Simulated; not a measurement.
ScAl:

```xyz
2
Lattice="3.3703 0.0000 0.0000 0.0000 3.3703 0.0000 0.0000 0.0000 3.3703" Properties=species:S:1:pos:R:3 pbc="T T T"
Sc    1.6852    1.6852    1.6852
Al    0.0000    0.0000    0.0000
```

The cell comes from a database or a generator and needn't be the stable form of this composition.

- Program: an electronic-structure code
- Task: single point
- Functional: PBE
- Potentials or basis: built-in PAW
- Cutoff: 420 eV (not typed: the program's choice for these potentials)
- k mesh: 8 × 8 × 8
- Occupations: fermi-dirac, width 0.05 eV
- Spin: no spin polarisation

On this cell: pressure 0.6 GPa; largest force zero by symmetry; band gap on the k mesh none (metal or under the smearing width).

The same run follows on a disturbed copy (atoms moved at random, drawn with an rms of 0.05 Å):

```
Sc Al
1.0
     3.37035    0.00000    0.00000
     0.00000    3.37035    0.00000
     0.00000    0.00000    3.37035
Sc Al
1 1
Direct
  0.51060 0.50626 0.49755
  0.02527 0.99959 0.98962
```

Problem. What changes?

Solution. The energy (extrapolated to zero smearing) moves by +4.5 meV/atom; pressure 0.7 GPa; largest force 0.301 eV/Å; band gap on the k mesh none (metal or under the smearing width).

Forces in eV/Å, atoms in the order of the input:
```
Sc   0.245 -0.112 -0.133
Al  -0.245  0.112  0.133
```

Stress tensor (GPa, compression positive):
```
 0.67 -0.06 -0.07
-0.06  0.70  0.03
-0.07  0.03  0.70
```

Of two timed runs behind this (PBE single point; inputs of 2 atoms), the shorter took 0.89 s of wall time and the longer 4 s, on 2 threads of Intel Xeon Platinum 8375C (Ice Lake). Launch command: `dft run input.yaml --threads 2 --pin off --max-ram 5120MiB --backend cpu --events-out ev --progress --plain --runs-dir out`. The hosts were shared with other jobs. The program was a development build.
